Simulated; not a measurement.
## Structure search for Zr3N4

Computed with DFT PBE, scalar-relativistic, plane waves, PAW. Settings: cutoff 420 eV, Γ-centred meshes spaced at most about 0.3 Å⁻¹, and about 0.25 Å⁻¹ or finer for metals (2π included), Gaussian smearing. No spin polarisation.

The zero of energy is the elements' standard structures at the same level (N₂ as a molecule); no fitted shifts are applied.

Temperature and zero-point effects are left out. The comparison covers the computed candidates alone. Kohn–Sham gaps at this level usually fall short of measured ones.

Invented guesses and database cells were relaxed alike, and ends that match in structure were merged. ΔE counts from the first row. Coordination counts N atoms around Zr (those within 1.25 times the shortest such distance or 1.15 times the sum of covalent radii; a plus sign parts nearer from farther groups; a slash parts the counts of unlike sites). The ends were matched against large subsets of the Crystallography Open Database and the Materials Project, so a missing match doesn't prove that a structure is unreported.

| # | reached from | type and space group | atoms | Å³/atom | coordination | ΔE (meV/atom) | gap on mesh (eV) | in databases |
| --- | --- | --- | --- | --- | --- | --- | --- | --- |
| 1 | a Materials Project cell | Pnma (No. 62) | 28 | 12.5 | Zr 3+3/6/4+2+1 | 0 | 1.08 | Materials Project |
| 2 | a Materials Project cell | R-3m (No. 166) | 7 | 12.4 | Zr 6/3+1+3 | 48 | 1.06 | Materials Project |
| 3 | a cell as deposited in COD | I-43d (No. 220) | 14 | 11.1 | Zr 4+4 | 51 | 0.70 | COD |
| 4 | 3-, 4-connected net | P6_3/m (No. 176) | 14 | 17.3 | Zr 4 | 121 | 2.18 | no match |
| 5 | ordered vacancies on the cation sites of rock salt | Pm-3m (No. 221) | 7 | 13.0 | Zr 6 | 300 | 0.00 | no match |
| 6 | 3-, 4-connected net | P-43m (No. 215) | 7 | 17.3 | Zr 4 | 359 | 2.06 | no match |
| 7 | 3-, 4-connected net | Pm-3n (No. 223) | 14 | 15.9 | Zr 4 | 1241 | 0.00 | no match |

The lowest: Space group Pnma (No. 62), orthorhombic, a = 9.837 Å, b = 3.288 Å, c = 10.842 Å. Around Zr on its first site lie 1 N at 2.09 Å, 5 N at 2.22–2.36 Å, 1 N at 3.05 Å and 1 Zr at 3.07 Å; Zr on its second site has 4 N at 2.11–2.20 Å, 2 N at 2.47 Å, 1 N at 2.74 Å and 1 Zr at 3.07 Å; around Zr on its third site lie 3 N at 2.11–2.14 Å and 3 N at 2.37–2.39 Å; around N on its first site lie 4 Zr at 2.09–2.18 Å; around N on its second site lie 3 Zr at 2.11–2.20 Å and 1 Zr at 2.36 Å; 2 more sites not described. Its energy over the elements is −1.535 eV/atom. Whether it is stable depends on the other phases of the system, which aren't compared here. The Crystallography Open Database (COD) lists a cell that the form in I-43d (No. 220) matches; that form lies 51 meV/atom higher at this level, which the functional's error, temperature or pressure may reverse in nature.

Space group Pnma (No. 62). a = 9.837 Å, b = 3.288 Å, c = 10.842 Å, α = 90.00°, β = 90.00°, γ = 90.00°
| atom | site | symmetry | x | y | z |
| --- | --- | --- | --- | --- | --- |
| Zr | 4c | .m. | 0.7301 | 0.2500 | 0.6469 |
| Zr | 4c | .m. | 0.6071 | 0.2500 | 0.9067 |
| Zr | 4c | .m. | 0.5694 | 0.2500 | 0.3752 |
| N | 4c | .m. | 0.3971 | 0.2500 | 0.9719 |
| N | 4c | .m. | 0.0063 | 0.2500 | 0.7746 |
| N | 4c | .m. | 0.8567 | 0.2500 | 0.0180 |
| N | 4c | .m. | 0.7374 | 0.7500 | 0.7849 |

The second: Space group R-3m (No. 166), trigonal, a = 3.442 Å, c = 25.404 Å. Zr on a site of symmetry 3m is surrounded by 3 N at 2.06 Å, 1 N at 2.29 Å and 3 N at 2.61 Å; around Zr on a site of symmetry -3m lie 6 N at 2.29 Å; around N on its first site lie 3 Zr at 2.29 Å and 3 Zr at 2.61 Å; around N on its second site lie 3 Zr at 2.06 Å and 1 Zr at 2.29 Å. Counting N atoms around Zr, the first has Zr 3+3/6/4+2+1 and the second has Zr 6/3+1+3. Cells relaxed within their symmetry can be saddle points. Some types were kept out of the candidates beforehand, so the set may lack a known form.
